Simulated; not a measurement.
Pressure coefficients of EuN

Space group Fm-3m (No. 225). a = 5.069 Å, b = 5.069 Å, c = 5.069 Å, α = 90.00°, β = 90.00°, γ = 90.00°
```json
{"atom": "Eu", "site": "4a", "symmetry": "m-3m", "x": "0.0000", "y": "0.0000", "z": "0.0000"}
{"atom": "N", "site": "4b", "symmetry": "m-3m", "x": "0.5000", "y": "0.0000", "z": "0.0000"}
```

The runs use the primitive cell with vectors (0.000, 2.535, 2.535), (2.535, 0.000, 2.535), (2.535, 2.535, 0.000) Å, to which the k mesh refers.

It takes space group Fm-3m (No. 225, cubic). The conventional cell has a = 5.069 Å, b = 5.069 Å, c = 5.069 Å, α = 90.00°, β = 90.00°, γ = 90.00°. Eu (site symmetry m-3m) is surrounded by 6 N at 2.53 Å. Around N (site symmetry m-3m) lie 6 Eu at 2.53 Å.

Structure from Materials Project entry mp-20340 (possibly hypothetical), not relaxed further.

Where the f shell is localised, expect the real compound to differ from this run without U.

The magnetic state is the one reached from the start moments; no search over orders was made, so it needn't be the ground state.

No spin–orbit coupling, which matters for the heavy atoms here.

These are results of DFT, PBE, all-electron LAPW, scalar-relativistic, not measurements.

Settings: a Γ-centred 11×11×11 k mesh, Fermi–Dirac smearing of 0.08 eV, basis error target 0.5 meV/atom, spin-polarised from start moments Eu1 7, N2 -1 μB.

The cell is scaled evenly with fractional coordinates held.

```
V/V(cell)  P (GPa)  cell moment (μB)
   0.9600     3.24             6.000
   0.9800     0.66             6.000
   1.0000    -1.65             6.000
   1.0200    -3.72             6.000
```

**Question.** From the rows at 0.9800 and 1.0200, what is the bulk modulus at the cell's volume?

**Answer.** B = −ΔP/Δln V = −[(-3.72) − (0.66)]/0.04001 = 109.5 GPa.

**Question.** How does the moment scale with volume?

**Answer.** dln M/dln V = ln(6.000/6.000)/0.04001 = 0.00: the moment hardly moves, as with a saturated or integer moment.

**Question.** Predict the row at V/V(cell) = 1.0400. How far is a linear estimate of P off?

**Answer.** P = -5.57 GPa, moment 6.000 μB. The linear estimate P(cell) − B ln(V/V(cell)) = -5.94 GPa misses by 0.37 GPa, since the modulus falls on expansion.

Timing: 5 timed runs behind this (inputs of 2 atoms) took 39 to 52 s of wall time each (median 42 s), on one thread (processor not recorded). The program was a development build.
